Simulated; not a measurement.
# B3LYP/6-31G(d) (Cartesian functions) run of C6H6O (phenol)

Aim: the vertical ionisation energy of C6H6O (phenol) at B3LYP/6-31G* (Cartesian functions), from 2 runs. 

The results are computed with an electronic-structure code.

40 further runs of the same task are left out: 40 set aside as unsound or not needed.

**What is known from experiment.**

Phenol, $\mathrm{C_6H_5OH}$, is a planar molecule in which a hydroxyl group is bound to a benzene ring, its oxygen lone pair partly conjugated with the ring, and its infrared bands divide into O–H, C–O, C–H and ring motions.

The O–H stretch of the monomer lies at $3657\ \mathrm{cm^{-1}}$ in a supersonic jet, a value quoted from earlier work [2]. It is found at $3655\ \mathrm{cm^{-1}}$ both in solid neon at 4 K [2] and in the vapour at 298 K and 100 mTorr, by transmission FTIR [1]. For the isolated cold molecule the jet value is the better reference, since it is free of the matrix shift and of most thermal broadening. A harmonic calculation should lie above it by some 4 to 5 %, because the O–H stretch is strongly anharmonic.

The same vapour spectrum gives the C–O stretch at $1261\ \mathrm{cm^{-1}}$ and ring stretching and torsional modes at 1471, 1502 and $1610\ \mathrm{cm^{-1}}$ [1]. The highest of four aromatic C–H stretching bands is at $3091\ \mathrm{cm^{-1}}$ [1].

A band at $1344\ \mathrm{cm^{-1}}$ is assigned to the O–H bend, and bands at 1130 and $1182\ \mathrm{cm^{-1}}$ to in-plane C–H deformation [1]. These labels are less secure than the others: O–H bending mixes with ring and C–H motion, and the usual assignment puts its larger share in the band near $1180\ \mathrm{cm^{-1}}$. The $1130\ \mathrm{cm^{-1}}$ position is also unusual, as the nearest C–H deformation is normally placed somewhat higher. Computed modes in this region are better matched by their displacements and intensities than by name.

Sources

[1] "Heterogeneous Reactions of Phenol on Different Components of Mineral Dust Aerosol: Formation of Oxidized Organic and Nitro-Phenolic Compounds" (2024, doi:10.1021/acsestair.3c00042)
[2] "Self-Association and Microhydration of Phenol: Identification of Large-Amplitude Hydrogen Bond Librational Modes" (2024, doi:10.3390/molecules29133012)

This is context; the session makes no direct comparison.

### Step 1. The system as given

C6H6O has 13 atoms, charge 0, and is taken as a singlet. SMILES: `Oc1ccccc1`. Geometry: relaxed at PBE0-D4/def2-TZVP. This is one conformer, not always the lowest.

Bond lengths: O1–C2 1.357 Å, C2–C3 1.390 Å, C3–C4 1.384 Å, C4–C5 1.389 Å, C5–C6 1.386 Å, C2–C7 1.390 Å, C6–C7 1.387 Å, O1–H8 0.961 Å, C3–H9 1.083 Å, C4–H10 1.084 Å, C5–H11 1.083 Å, C6–H12 1.084 Å, C7–H13 1.086 Å. Some angles: O1–C2–C3 117.6°, O1–C2–C7 122.4°, C3–C2–C7 120.0°, C2–C3–C4 119.6°, C3–C4–C5 120.8°, C4–C5–C6 119.2°, C5–C6–C7 120.5°, C2–C7–C6 119.8°, C2–O1–H8 109.2°, C2–C3–H9 119.0°.

### Step 2. A single-point energy at B3LYP/6-31G(d) (Cartesian functions)

File input.yaml:

```yaml
crystal:
  periodic: [false, false, false]
  atoms:
    - {symbol: O, position_ang: [0.041560, -2.132590, 1.275290]}
    - {symbol: C, position_ang: [0.026580, -0.969120, 0.577900]}
    - {symbol: C, position_ang: [1.232630, -0.515560, 0.057130]}
    - {symbol: C, position_ang: [1.265850, 0.666750, -0.661400]}
    - {symbol: C, position_ang: [0.108700, 1.405820, -0.868640]}
    - {symbol: C, position_ang: [-1.090010, 0.946870, -0.346150]}
    - {symbol: C, position_ang: [-1.136740, -0.236140, 0.375590]}
    - {symbol: H, position_ang: [-0.848660, -2.331560, 1.578030]}
    - {symbol: H, position_ang: [2.129200, -1.099970, 0.224790]}
    - {symbol: H, position_ang: [2.210020, 1.014920, -1.064820]}
    - {symbol: H, position_ang: [0.142190, 2.330230, -1.431970]}
    - {symbol: H, position_ang: [-2.002460, 1.512040, -0.498940]}
    - {symbol: H, position_ang: [-2.078840, -0.591690, 0.783170]}
basis:
  gaussian: {orbitals: "6-31G*"}
hamiltonian: {xc: {name: B3LYP}}
accuracy: high
output: {orbitals: {seedname: orbitals}}
```

Launch:

```bash
$ dft run input.yaml --threads 1 --pin off --max-ram 3480MiB --events-out events.jsonl --progress --plain --runs-dir runs
```

The program printed:

```text
Warning: RAYON_NUM_THREADS=1 ignored (pool sized by the plan → 1); use --threads N
Functional definition: B3LYP
  name "B3LYP"
  parameter a0 = 0.2
  parameter ax = 0.72
  parameter ac = 0.81
  exchange = (1 - a0 - ax)*slater_x + ax*b88_x + a0*exact_x
  correlation = (1 - ac)*vwn_rpa_c + ac*lyp_c
2761 factors; integrals over basis functions are off by at most 3.2e-9 eV
mean field evaluation 1: about -8358.6194 eV, gradient 5.8e1 eV
mean field evaluation 2: about -8357.2791 eV, gradient 6.4e1 eV
mean field evaluation 4: about -8366.3022 eV, gradient 4.0e0 eV
mean field evaluation 8: about -8366.5255 eV, gradient 3.9e-1 eV
mean field evaluation 16: about -8366.5258 eV, gradient 1.7e-4 eV
mean field -8366.52577891 eV, -307.4641513401 hartree, gradient 4.1e-8 eV, S^2 0.000000; 0 other end points of the search recorded, 0 dependent functions left out
reference -8366.52581714 eV, -307.4641527451 hartree; 25, 25 occupied and 92, 92 virtual orbitals, 2761 factors
Total energy: -8366.52581714 eV, -307.4641527451 hartree
```

Run time: 18 s. Hardware: 1 thread of Arm Neoverse V1, shared host; peak memory 0.47 GiB.

### Step 3. The doublet cation

input.yaml: that of step 2 with these lines changed.

```diff
@@ -1 +1,3 @@
+basis:
+  gaussian: {orbitals: "6-31G*"}
 crystal:
@@ -16,4 +18,4 @@
     - {symbol: H, position_ang: [-2.078840, -0.591690, 0.783170]}
-basis:
-  gaussian: {orbitals: "6-31G*"}
+total_charge: 1
+magnetization: {spin_polarized: true, initial_magnetization: 1}
 hamiltonian: {xc: {name: B3LYP}}
```

Launch:

```bash
$ dft run input.yaml --threads 1 --pin off --max-ram 3480MiB --events-out events.jsonl --progress --plain --runs-dir runs
```

The program printed:

```text
Warning: RAYON_NUM_THREADS=1 ignored (pool sized by the plan → 1); use --threads N
Functional definition: B3LYP
  name "B3LYP"
  parameter a0 = 0.2
  parameter ax = 0.72
  parameter ac = 0.81
  exchange = (1 - a0 - ax)*slater_x + ax*b88_x + a0*exact_x
  correlation = (1 - ac)*vwn_rpa_c + ac*lyp_c
2761 factors; integrals over basis functions are off by at most 3.2e-9 eV
mean field evaluation 1: about -8348.1889 eV, gradient 4.7e1 eV
mean field evaluation 2: about -8347.5649 eV, gradient 5.0e1 eV
mean field evaluation 4: about -8358.0774 eV, gradient 3.4e0 eV
mean field evaluation 8: about -8358.3133 eV, gradient 6.8e-1 eV
mean field evaluation 16: about -8358.3164 eV, gradient 6.9e-3 eV
mean field evaluation 32: about -8358.3164 eV, gradient 2.2e-6 eV
mean field -8358.31636350 eV, -307.1624608882 hartree, gradient 8.6e-8 eV, S^2 0.763021; 2 other end points of the search recorded, 0 dependent functions left out
reference -8358.31639881 eV, -307.1624621860 hartree; 25, 24 occupied and 92, 93 virtual orbitals, 2761 factors
Total energy: -8358.31639881 eV, -307.1624621860 hartree
```

Run time: 40 s. Hardware: 1 thread of Arm Neoverse V1, shared host; peak memory 0.64 GiB.

### Step 4. What came out

Level: B3LYP/6-31G* (Cartesian functions).

| quantity | value |
| --- | --- |
| singlet C6H6O: total energy | -307.46415 Eh |
| singlet C6H6O: HOMO energy | -5.95 eV |
| singlet C6H6O: LUMO energy | 0.10 eV |
| singlet C6H6O: HOMO–LUMO gap | 6.05 eV |
| doublet cation: total energy | -307.16246 Eh |
| doublet cation: HOMO energy (highest over α and β) | -12.69 eV |
| doublet cation: LUMO energy (lowest over α and β) | -10.47 eV |
| doublet cation: ⟨S²⟩ | 0.763 |
| vertical ionisation energy (to the doublet cation) | 8.209 eV |

What this shows: Removing an electron at fixed nuclei costs 8.21 eV (189 kcal/mol). −ε(HOMO) before ionisation, 5.95 eV, is 2.25 eV below this ionisation energy.
